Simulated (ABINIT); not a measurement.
Sr3SnO:

```
CELL_PARAMETERS angstrom
5.12000 0.00000 0.00000
0.00000 5.12000 0.00000
0.00000 0.00000 5.12000
ATOMIC_POSITIONS crystal
Sn 0.00000 0.00000 0.00000
Sr 0.50000 0.50000 0.00000
Sr 0.50000 0.00000 0.50000
Sr 0.00000 0.50000 0.50000
O 0.50000 0.50000 0.50000
```

Base run:

```yaml
Program: ABINIT 10.8.3 (patched build)
Functional: PBE
Potentials_or_basis: JTH PAW PBE v2.0
Cutoff: 626 eV
k_mesh: 4 × 4 × 4
Occupations: fermi-dirac, width 0.05 eV
Spin: no spin polarisation
```

Its results: band gap on the k mesh none (metal or under the smearing width); pressure 1.3 GPa.

Question: The run is repeated on the same cell with these changes: functional from PBE to PBEsol. What comes out?

Answer: Band gap on the k mesh none (metal or under the smearing width); pressure -0.9 GPa.

PBEsol binds more tightly than PBE, so the same cell stands under less pressure.

Caveats: the PAW data sets were made with another functional, which shifts forces and pressure a little (some runs).

Wall times with 5 atoms in the input: PBE single point, 64 s; PBEsol single point, 73 s. They ran on one thread of Arm Neoverse V1. Launch command: `abinit run.abi > log 2>&1`. The times give a sense of scale, and aren't a controlled comparison. The hosts were shared with other jobs, which can slow a run.
